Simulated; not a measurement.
## 181Ta nuclear quadrupole resonance in Ta3N5

Cell: a computed structure from the Materials Project (it need not be an observed phase), atoms as given.

Space group Cmcm (No. 63); a = 3.8811, b = 10.2770, c = 10.3094 Å.

| site | Wyckoff | site symmetry | x | y | z |
| --- | --- | --- | --- | --- | --- |
| Ta1 | 4c | m2m | 0.5000 | 0.3030 | 0.7500 |
| Ta2 | 8f | m.. | 0.5000 | 0.6333 | 0.9399 |
| N7 | 8f | m.. | 0.5000 | 0.4529 | 0.8812 |
| N8 | 8f | m.. | 0.5000 | 0.8081 | 0.0741 |
| N11 | 4c | m2m | 0.5000 | 0.2632 | 0.2500 |

One atom of each set is listed; the run and its k-mesh use a cell of 16 atoms with edges of 5.49, 5.49, 10.31 Å.

All values are calculated (DFT, PBE, plane waves and PAW, scalar-relativistic, 420 eV cutoff, Γ-centred 8×8×3 k-points, Fermi–Dirac smearing 0.02 eV), not measured.

181Ta: I = 7/2, Q = 3170 mb (year-2017 value). Static lattice, zero field.

Q: Predict the zero-field 181Ta lines of each site.

A: For I = 7/2 and η = 0 the lines are |C_Q|/14 times 1, 2 and 3; η shifts the lowest up most. At large η the states mix, and weaker lines appear at sums of the main ones; lines under 5 % of the strongest are left out.

| site | atoms | V_zz (10²¹ V/m²) | C_Q (MHz) | η | line frequencies (MHz) |
| --- | --- | --- | --- | --- | --- |
| Ta1 | 2 | -9.51 | -729 | 0.05 | 52.6, 104.0, 156.2 |
| Ta2 | 4 | 11.12 | 852 | 0.55 | 106.9, 111.7, 176.8, 218.7 |

Without spin–orbit coupling the gradients at and beside Ta can be off by some per cent, at some sites by more. With these PAW files V_zz is typically within 2 to 3 % of all-electron values, but misses above 10 % occur on Ta.

Cost: the run behind this (16 atoms in its input) took 2 min of wall time on one thread of Arm Neoverse N1, with a peak memory of 0.86 GiB. The command was `dft run input.yaml --threads 1 --pin off --max-ram 2560MiB --backend cpu --events-out ev --progress --plain --runs-dir out`. The host was shared, so the time is rough. The program was a development build.
